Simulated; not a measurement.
Crystal: ScGa3.

```
Ga Sc
1.0
     4.09500    0.00000    0.00000
     0.00000    4.09500    0.00000
     0.00000    0.00000    4.09500
Ga Sc
3 1
Direct
  0.50000 0.50000 0.00000
  0.50000 0.00000 0.50000
  0.00000 0.50000 0.50000
  0.00000 0.00000 0.00000
```

```yaml
Program: an electronic-structure code
Task: relaxation of cell and atoms
Functional: PBEsol
Potentials_or_basis: built-in PAW
Cutoff: "420 eV (not typed: the program's choice for these potentials)"
k_mesh: 5 × 5 × 5
Occupations: methfessel-paxton, width 0.2 eV
Spin: spin-orbit coupling, no magnetisation
```

At the start: volume 17.17 Å³/atom.

Where does the relaxation end?

It ends after 5 steps and the volume is 16.53 Å³/atom (-3.7 %); space group Pm-3m (No. 221, to 0.05 Å).

The path:
| step | energy change (eV) | largest force (eV/Å) | volume (Å³) |
| --- | --- | --- | --- |
| 1 | 0.0000 | 0.0000 | 68.67 |
| 2 | -0.0153 | 0.0000 | 64.49 |
| 3 | -0.0267 | 0.0000 | 66.22 |
| 4 | -0.0268 | 0.0000 | 66.13 |
| 5 | -0.0261 | 0.0000 | 66.13 |

Final structure:
```
CELL_PARAMETERS angstrom
4.04384 0.00000 0.00000
0.00000 4.04384 0.00000
0.00000 0.00000 4.04384
ATOMIC_POSITIONS crystal
Ga 0.50000 0.50000 0.00000
Ga 0.50000 0.00000 0.50000
Ga 0.00000 0.50000 0.50000
Sc 0.00000 0.00000 0.00000
```

Caveat: the plane-wave basis is chosen anew once the cell has moved, so the energies of steps on either side of that aren't comparable; the PAW data sets come from PBE, with cores solved anew for the run's functional, which leaves a small shift of forces and pressure.

Time and hardware: the PBEsol cell relaxation with spin-orbit coupling behind this (4 atoms in its input) took 13 s on 2 threads of Intel Xeon 6975P-C (Granite Rapids), with a peak memory of 0.63 GiB. Command: `dft run input.yaml --threads 2 --pin off --max-ram 5632MiB --backend cpu --events-out ev --progress --plain --runs-dir out`. The host was shared, so the time is rough. The program was a development build.
